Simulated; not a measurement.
Space group P2_13 (No. 198). a = 4.635 Å, b = 4.635 Å, c = 4.635 Å, α = 90.00°, β = 90.00°, γ = 90.00°
| atom | site | symmetry | x | y | z |
| --- | --- | --- | --- | --- | --- |
| Co | 4a | .3. | 0.1358 | 0.1358 | 0.1358 |
| Ge | 4a | .3. | 0.8394 | 0.8394 | 0.8394 |

Equation of state of this CoGe structure (not necessarily the ground state), with shape and atoms relaxed at each volume where symmetry leaves them free. It has no gap at any of these volumes. The calculation used DFT PBE, scalar-relativistic, plane waves, PAW.

Cutoff 420 eV; k points 8×8×8 on the computed 8-atom cell (Γ-centred); Gaussian smearing, width 0.10 eV; no spin polarisation.

```
V (Å³/atom) E − E(largest V) (meV/atom) P (GPa)
     10.955                        70.40    28.70
     11.329                        14.78    19.34
     11.702                       -20.93    11.58
     12.076                       -40.22     5.21
     12.449                       -46.04     0.03
     12.823                       -41.09    -4.06
     13.196                       -27.69    -7.23
     13.694                         0.00   -10.36
```

**Question.** Fit a third-order Birch–Murnaghan equation to E(V).

**Answer.** V0 = 12.45 Å³/atom, B0 = 151 GPa, B0' = 6.4.

Wall-clock times with 8 atoms in the input, where recorded: PBE relaxation (7 runs), 39 s to 1.7 min each; PBE cell relaxation, 97 s. They ran on 2 threads of Arm Neoverse V2. Launch command: `dft run input.yaml --threads 2 --pin off --max-ram 5120MiB --backend cpu --events-out ev --progress --plain --runs-dir out`. This isn't a like-for-like benchmark. The hosts were shared, and the program was a development build.
